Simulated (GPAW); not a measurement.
# DyN (Fm-3m) in GPAW: convergence with convergence criteria

Aim: find how far convergence criteria must go before the results for DyN settle, at PBE. This setting moves, with any that are tied to it; all else stays.

Program: GPAW 26.7.0. These are calculated values, not measurements. Logs are shortened: lines on timing, memory, paths and dates and some standing lists are left out, and cuts for length are marked. The log counts tension as positive stress, the text compression.

### Step 1. The structure

Symmetry: Fm-3m, No. 225, cubic system. The conventional cell has a = 4.905 Å, b = 4.905 Å, c = 4.905 Å, α = 90.00°, β = 90.00°, γ = 90.00°. Dy (site symmetry m-3m) is surrounded by 6 N at 2.45 Å. N (site symmetry m-3m) is surrounded by 6 Dy at 2.45 Å.

### Step 2. With convergence criteria density=0.001 energy=0.01 eigenstates=0.0001

run.py reads:

```python
from ase.dft.bandgap import bandgap
from ase.io import read, write
from ase.units import GPa
from gpaw import GPAW, PW

atoms = read('POSCAR')
atoms.set_initial_magnetic_moments([5.0, 0.0])

calc = GPAW(mode=PW(800),
            xc='PBE',
            kpts={'size': (7, 7, 7), 'gamma': True},
            occupations={'name': 'fermi-dirac', 'width': 0.05},
            nbands=26,
            convergence={'density': 0.001, 'energy': 0.01, 'eigenstates': 0.0001},
            maxiter=100,
            txt='gpaw.txt')
atoms.calc = calc
energy = atoms.get_potential_energy()
forces = atoms.get_forces()
stress = atoms.get_stress()
calc.write('gs.gpw')
write('result.traj', atoms)
print(f'Energy: {energy:.6f} eV')
print('Forces (eV/A):')
print(forces.round(4))
print('Stress (GPa):', (stress / GPa).round(3))
print('Moments:', calc.get_magnetic_moments().round(3))
print('Fermi level:', round(calc.get_fermi_level(), 4), 'eV')
print(f'Gap: {bandgap(calc)[0]:.4f} eV, direct: {bandgap(calc, direct=True)[0]:.4f} eV')
```

POSCAR reads:

```
DyN
1.0
    0.0000000000      2.4525000000      2.4525000000
    2.4525000000      0.0000000000      2.4525000000
    2.4525000000      2.4525000000      0.0000000000
Dy N
1 1
Direct
    0.0000000000      0.0000000000      0.0000000000
    0.5000000000      0.5000000000      0.5000000000
```

Potentials or basis: GPAW PAW data sets (gpaw-data 1.2.1), pw.

Launch:

```console
> OMP_NUM_THREADS=1 python run.py
```

gpaw.txt:

```text
__  _  _
 | _ |_)|_||  |
 |__||  | ||/\| - 26.7.0

Input parameters:
  mode=PW(ecut=800.0),
  convergence={'density': 0.001, 'energy': 0.01, 'eigenstates': 0.0001},
  kpts=MonkhorstPack(size=(7, 7, 7), gamma=True),
  maxiter=100,
  nbands=26,
  occupations=Occupations(name='fermi-dirac', width=0.05),
  xc=XC(name='PBE')

Diagonalizing LCAO Hamiltonian
Converting LCAO to pw mode

               N

       Dy

Atoms  # Å, Bohr magnetons
|   | symbol |        x |        y |        z |    initial magnetic moments |
|---|--------|----------|----------|----------|-----------------------------|
| 0 |     Dy | 0.000000 | 0.000000 | 0.000000 | ( 0.0000,  0.0000,  5.0000) |
| 1 |      N | 2.452500 | 2.452500 | 2.452500 | ( 0.0000,  0.0000,  0.0000) |

Unit cell  # Å
| periodic |        x |        y |        z |  lengths |    angles |
|----------|----------|----------|----------|----------|-----------|
|      yes | 0.000000 | 2.452500 | 2.452500 | 3.468359 | 60.000000 |
|      yes | 2.452500 | 0.000000 | 2.452500 | 3.468359 | 60.000000 |
|      yes | 2.452500 | 2.452500 | 0.000000 | 3.468359 | 60.000000 |

Number of symmetries: 48
[... 51 lines left out ...]

BZ-sampling:
  Number of BZ points: 343
  Number of IBZ points: 20

  Monkhorst-Pack size: [7, 7, 7]
  Monkhorst-Pack shift: [0, 0, 0]

K-points  # in reciprocal-cell coordinates
|     |                                coordinates |     weight |
|-----|--------------------------------------------|------------|
|   0 | (  0.00000000,   0.00000000,   0.00000000) | 0.00291545 |
|   1 | (  0.14285714,   0.14285714,   0.00000000) | 0.01749271 |
|   2 | (  0.14285714,   0.14285714,   0.14285714) | 0.02332362 |
|   3 | (  0.28571429,   0.14285714,   0.14285714) | 0.03498542 |
|   4 | (  0.28571429,   0.28571429,   0.00000000) | 0.01749271 |
|   5 | (  0.28571429,   0.28571429,   0.14285714) | 0.06997085 |
|   6 | (  0.28571429,   0.28571429,   0.28571429) | 0.02332362 |
|   7 | (  0.42857143,  -0.28571429,  -0.28571429) | 0.03498542 |
|   8 | (  0.42857143,   0.28571429,  -0.42857143) | 0.13994169 |
|   9 | (  0.42857143,   0.28571429,  -0.28571429) | 0.06997085 |
| ... |                                            |            |
|  19 | (  0.42857143,   0.42857143,   0.42857143) | 0.02332362 |

Plane wave coefficients: 1532
Cutoff: 800.0 eV

Spin-components: 2 (collinear spins)
Bands:           26
Projectors:      13
Spin-degeneracy: 1
Datatype:        complex128

Parallelization:
  kpt:    1
  domain: 1
  band:   1

Density:
  Valence electrons: 25.0
  Components: 2
  Grid points: [24 24 24]
  Charge: 0.0  # |e|

Potential:
  Grid points: [24 24 24]

species:
  Dy:
    name:    Dysprosium
    Z:       66.0
    valence: 20
    core:    46
    charge:  0.0  # [|e|]
    compensation charges:
      type: gauss
      rc: 0.35  # [Å]
      lmax: 2
    cutoffs:
      filter: 1.16  # [Å]
      core: 1.78  # [Å]
    projectors
    | kind |    occ | energy [eV] | rcut [Å] |
    |------|--------|-------------|----------|
    |   5s |  2.000 |     -48.920 |    1.164 |
    |   6s |  2.000 |      -3.747 |    1.164 |
    |   5p |  6.000 |     -25.351 |    1.164 |
    |   6p |  0.000 |      -1.160 |    1.164 |
    |   5d |  0.000 |      -1.171 |    1.164 |
    |   4f | 10.000 |      -3.103 |    1.164 |
    |    d |        |      26.040 |    1.164 |
    |    f |        |      24.108 |    1.164 |

    Using partial waves for Dy as LCAO basis

  N:
    name:    Nitrogen
    Z:       7.0
    valence: 5
    core:    2
    charge:  0.0  # [|e|]
    compensation charges:
      type: gauss
      rc: 0.18  # [Å]
      lmax: 2
    cutoffs:
      filter: 1.11  # [Å]
      core: 0.96  # [Å]
    projectors
    | kind |    occ | energy [eV] | rcut [Å] |
    |------|--------|-------------|----------|
    |   2s |  2.000 |     -18.583 |    0.603 |
    |   2p |  3.000 |      -7.089 |    0.529 |
    |    s |        |       8.629 |    0.603 |
    |    p |        |      20.123 |    0.529 |
    |    d |        |       0.000 |    0.577 |

    Using partial waves for N as LCAO basis

Reference energy: -332296.175859  # eV

eigensolver:
  PPCG
  Converge bands: occupied
  niter=2

density mixing:
  MSR1-Mixer
  Pratt-step length: 0.05
  Maximum mixing coefficient: 0.75
  Old densities: 10
  SVD Regularization: 0.005
  Good broyden scale: 1.0
  Trust region scale: 1.0
  Backstep threshold: 4.0
  History deletion threshold: 6.0
  Fourier metric: weight=20.0, sigma=0.015

occupation numbers:
  Fermi-Dirac:
    width: 0.0500  # eV

poisson solver:
  ecut: 6400.0  # eV

xc functional:
  name: PBE with 2 nearest neighbor stencil

convergence criteria:
- Maximum integral of absolute [dens]ity change: 0.001 electrons / valence electron
- Maximum [total energy] change in last 3 cyles: 0.01 eV / valence electron
- Maximum integral of absolute [eigenst]ate change: 0.0001 eV^2 / valence electron
maximum number of iterations: 100

SCF iterations
|iter     | |      energy | eigst |  dens |  magmom |
|---------|-|-------------|-------|-------|---------|
|iter:   1| |  -17.884434 | -0.29 |       |  +4.8320|
|iter:   2| |  -17.562157 | -2.58 | -0.90 |  +4.8404|
|iter:   3| |  -17.008174 | -1.42 | -0.95 |  +4.9279|
|iter:   4| |  -17.174816 | -1.66 | -1.22 |  +4.9883|
|iter:   5| |  -16.871854 | -2.02 | -1.16 |  +4.9451|
|iter:   6| |  -16.854312 | -2.81 | -1.49 |  +4.9695|
|iter:   7| |  -16.859704c| -3.41 | -2.07 |  +5.0205|
|iter:   8| |  -16.859421c| -4.26c| -2.26 |  +5.0330|
|iter:   9| |  -16.860253c| -4.65c| -3.04c|  +5.0354|

Converged in 9 steps
Energy contributions relative to reference atoms: (reference = -332296.175859)

Energy contributions:
  Kinetic:         -75.497560
  Coulomb:          65.620067
  Zero:              1.891371
  External:          0.000000
  Xc:               -8.815897
  Entropy:          -0.116467
  Spinorbit:         0.000000
  ----------------------------
  Free energy:     -16.918487
  Extrapolated:    -16.860253

dipole moment: (-26.176519, -26.176519, -26.176519)  # |e|*Ang

Total magnetic moment: (0.000000, 0.000000, 5.035381)

Local magnetic moments
|        x |        y |        z |
|----------|----------|----------|
| 0.000000 | 0.000000 | 4.872348 |  # Dy   0
| 0.000000 | 0.000000 | 0.035735 |  # N    1

Fermi level: 10.610
Eigenvalues  # (at kpt = [0.000, 0.000, 0.000])
| band index |      eig [eV] | occ [0-1] |      eig [eV] | occ [0-1] |
|------------|---------------|-----------|---------------|-----------|
|          0 |       -36.015 |     1.000 |       -33.879 |     1.000 |
|        ... |               |           |               |           |
|          4 |        -3.022 |     1.000 |        -2.823 |     1.000 |
|          5 |         6.417 |     1.000 |         9.224 |     1.000 |
|          6 |         6.417 |     1.000 |         9.224 |     1.000 |
|          7 |         6.417 |     1.000 |         9.224 |     1.000 |
|          8 |         6.995 |     1.000 |        10.384 |     0.989 |
|          9 |         6.995 |     1.000 |        10.767 |     0.042 |
[... 8 lines left out ...]
|         18 |        13.873 |     0.000 |        14.130 |     0.000 |
|         19 |        15.481 |     0.000 |        16.144 |     0.000 |
|        ... |               |           |               |           |
|         25 |        35.338 |     0.000 |        35.647 |     0.000 |

No gap
No difference between direct/indirect transitions

Forces  # eV/Ang
|       x |       y |        z |
|---------|---------|----------|
| 0.00000 | 0.00000 | -0.00000 |  # Dy   0
| 0.00000 | 0.00000 |  0.00000 |  # N    1

Stress tensor  # eV/Ang^3
|        x |        y |        z |
|----------|----------|----------|
| 0.012777 | 0.000000 | 0.000000 |
| 0.000000 | 0.012777 | 0.000000 |
| 0.000000 | 0.000000 | 0.012777 |

# Writing to gs.gpw (mode='')
```

It took 29 s on 1 thread of Intel Xeon Platinum 8488C (Sapphire Rapids), shared host; peak memory 0.21 GiB.

What came out:

| Item | Value |
| --- | --- |
| Free energy | -16.9185 eV |
| Pressure | -2.0 GPa |
| Band gap on the k mesh | none (metal or under the smearing width) |
| Net moment | 5.04 μB per cell |
| Site moments | Dy +4.87; N +0.04 μB |

### Step 3. With convergence criteria default

Changes to run.py since step 2:

```diff
@@ -13,3 +13,2 @@
             nbands=26,
-            convergence={'density': 0.001, 'energy': 0.01, 'eigenstates': 0.0001},
             maxiter=100,
```

POSCAR is that of step 2.

Potentials or basis: GPAW PAW data sets (gpaw-data 1.2.1), pw.

Launch:

```console
> OMP_NUM_THREADS=1 python run.py
```

Run time: 41 s. Hardware: 1 thread of Intel Xeon Platinum 8488C (Sapphire Rapids), shared host; peak memory 0.21 GiB.

Results (log left out):

* Free energy: -16.9186 eV
* Pressure: -2.4 GPa
* Band gap on the k mesh: none (metal or under the smearing width)
* Net moment: 5.03 μB per cell
* Site moments: Dy +4.87; N +0.04 μB

### Step 4. With convergence criteria density=1e-05 energy=1e-05

Changes to run.py since step 3:

```diff
@@ -13,2 +13,3 @@
             nbands=26,
+            convergence={'density': 1e-05, 'energy': 1e-05},
             maxiter=100,
```

POSCAR is that of step 3.

Launch:

```console
> OMP_NUM_THREADS=1 python run.py
```

Run time: 44 s. Hardware: 1 thread of Intel Xeon Platinum 8488C (Sapphire Rapids), shared host; peak memory 0.21 GiB.

Results (log left out):

```
Free energy            : -16.9186 eV
Pressure               : -2.4 GPa
Band gap on the k mesh : none (metal or under the smearing width)
Net moment             : 5.03 μB per cell
Site moments           : Dy +4.87; N +0.04 μB
```

### Step 5. With convergence criteria density=1e-05 forces=0.0001

Changes to run.py since step 4:

```diff
@@ -13,3 +13,3 @@
             nbands=26,
-            convergence={'density': 1e-05, 'energy': 1e-05},
+            convergence={'density': 1e-05, 'forces': 0.0001},
             maxiter=100,
```

POSCAR is that of step 4.

Launch:

```console
> OMP_NUM_THREADS=1 python run.py
```

Wall time 44 s (1 thread of Intel Xeon Platinum 8488C (Sapphire Rapids), shared host); peak memory 0.21 GiB.

The run converged. Its results:

- Free energy: -16.9186 eV
- Pressure: -2.4 GPa
- Band gap on the k mesh: none (metal or under the smearing width)
- Net moment: 5.03 μB per cell
- Site moments: Dy +4.87; N +0.04 μB

### Step 6. With convergence criteria density=1e-06 energy=1e-06 eigenstates=1e-10

Changes to run.py since step 5:

```diff
@@ -13,3 +13,3 @@
             nbands=26,
-            convergence={'density': 1e-05, 'forces': 0.0001},
+            convergence={'density': 1e-06, 'energy': 1e-06, 'eigenstates': 1e-10},
             maxiter=100,
```

POSCAR is that of step 5.

Potentials or basis: GPAW PAW data sets (gpaw-data 1.2.1), pw.

Launch:

```console
> OMP_NUM_THREADS=1 python run.py
```

Wall time 51 s (1 thread of Intel Xeon Platinum 8488C (Sapphire Rapids), shared host); peak memory 0.21 GiB.

The run converged. Its results:

```yaml
Free_energy: -16.9186 eV
Pressure: -2.4 GPa
Band_gap_on_the_k_mesh: none (metal or under the smearing width)
Net_moment: 5.03 μB per cell
Site_moments: Dy +4.87; N +0.04 μB
```

### Step 7. The series at a glance

| convergence criteria | energy less the tightest run, at zero smearing (meV/atom) | pressure (GPa) | SCF cycles | CPU time (s) | peak memory (GiB) |
| --- | --- | --- | --- | --- | --- |
| density=0.001 energy=0.01 eigenstates=0.0001 | 0.36 | -2.05 | 9 | 29 | 0.21 |
| default | 0.00 | -2.42 | 13 | 41 | 0.21 |
| density=1e-05 energy=1e-05 | 0.00 | -2.41 | 15 | 44 | 0.21 |
| density=1e-05 forces=0.0001 | 0.00 | -2.41 | 16 | 44 | 0.21 |
| density=1e-06 energy=1e-06 eigenstates=1e-10 | 0.00 | -2.41 | 17 | 51 | 0.21 |

Against the tightest run, the energy stays within 1 meV/atom from density=0.001 energy=0.01 eigenstates=0.0001 on; the pressure stays within 0.1 GPa from default on. The tightest run that finished is the yardstick and may itself not be fully converged.

Caveats: one-centre terms of the f shell are cut off; the magnetic or orbital state may not be the lowest; spin-orbit coupling is left out, which moves the levels of the heavy elements; without U or exact exchange the f levels are misplaced, which can close gaps and shift moments and volumes.
